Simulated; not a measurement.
**Density of states of AgO**

```
Ag O
1.0
     2.92600   -1.73900    0.00000
     2.92600    1.73900    0.00000
    -1.65238    0.00000    5.24067
Ag O
2 2
Cartesian
  1.4630 0.8695 0.0000
  0.6368 -0.8695 2.6203
  2.5129 -1.4468 1.3102
  1.6867 1.4468 3.9305
```

The cell comes from COD entry 1509488, which wasn't checked; take it as a given geometry.

Level of theory: DFT, PBE, all-electron LAPW, scalar-relativistic.

Settings: a Γ-centred 9×9×5 k mesh, Fermi–Dirac smearing of 0.02 eV, basis error target 1 meV/atom, no spin polarisation.

States per eV and cell, averaged over 0.4 eV, from -7.0 to 5.6 eV, with energies (bin centres) from the Fermi level; empty bins are left out. The partial columns, the largest 4 alone, are projections on Löwdin-orthogonalised atomic shells (those that the program's projection atoms carry: the occupied ones and, for some elements, an empty d or f shell; other empty shells have no column), summed over atoms of an element. Weights on diffuse s and p shells depend on that basis and aren't pure angular character.

```csv
E (eV),total,Ag 4d,O 2p,Ag 5s,O 2s
-6.9,0.11,0.04,0.06,0.01,0.00
-6.5,1.97,0.87,0.96,0.13,0.01
-6.1,4.78,2.21,2.27,0.25,0.03
-5.7,5.73,2.89,2.56,0.20,0.05
-5.3,3.48,1.81,1.54,0.08,0.03
-4.9,4.90,2.51,2.19,0.13,0.02
-4.5,4.21,2.59,1.51,0.07,0.02
-4.1,4.24,2.95,1.20,0.05,0.02
-3.7,4.64,4.15,0.44,0.04,0.01
-3.3,9.36,8.83,0.42,0.04,0.05
-2.9,6.77,6.44,0.24,0.02,0.05
-2.5,5.19,3.10,1.75,0.23,0.06
-2.1,5.36,2.71,2.31,0.23,0.05
-1.7,6.00,2.65,2.98,0.25,0.05
-1.3,3.26,1.40,1.65,0.15,0.03
-0.9,1.23,0.53,0.56,0.10,0.03
-0.5,2.41,0.96,1.20,0.15,0.05
-0.1,1.71,0.63,0.92,0.10,0.03
0.3,2.74,1.04,1.58,0.06,0.02
0.7,1.87,0.71,1.09,0.04,0.01
1.1,0.03,0.01,0.02,0.00,0.00
1.9,0.06,0.01,0.01,0.02,0.01
2.3,0.14,0.02,0.03,0.06,0.02
2.7,0.21,0.03,0.05,0.10,0.03
3.1,0.28,0.03,0.07,0.14,0.04
3.5,0.37,0.03,0.09,0.19,0.05
3.9,0.48,0.03,0.11,0.25,0.05
4.3,0.65,0.04,0.14,0.34,0.05
4.7,0.93,0.04,0.17,0.45,0.05
5.1,1.23,0.04,0.18,0.54,0.05
5.5,1.16,0.03,0.16,0.48,0.03
```

Q: Where is the centre of the filled Ag 4d states between -14 eV and the top of the filled states?

A: -3.53 eV from the Fermi level.

Time and hardware: the run behind this (4 atoms in its input) took 2.7 min of wall time on one thread of Arm Neoverse V2, with a peak memory of 1.1 GiB. Launch command: `dft run input.yaml --threads 1 --pin off --max-ram 4096MiB --backend cpu --events-out ev --progress --plain --runs-dir out`. The host was shared with other jobs. The program was a development build.
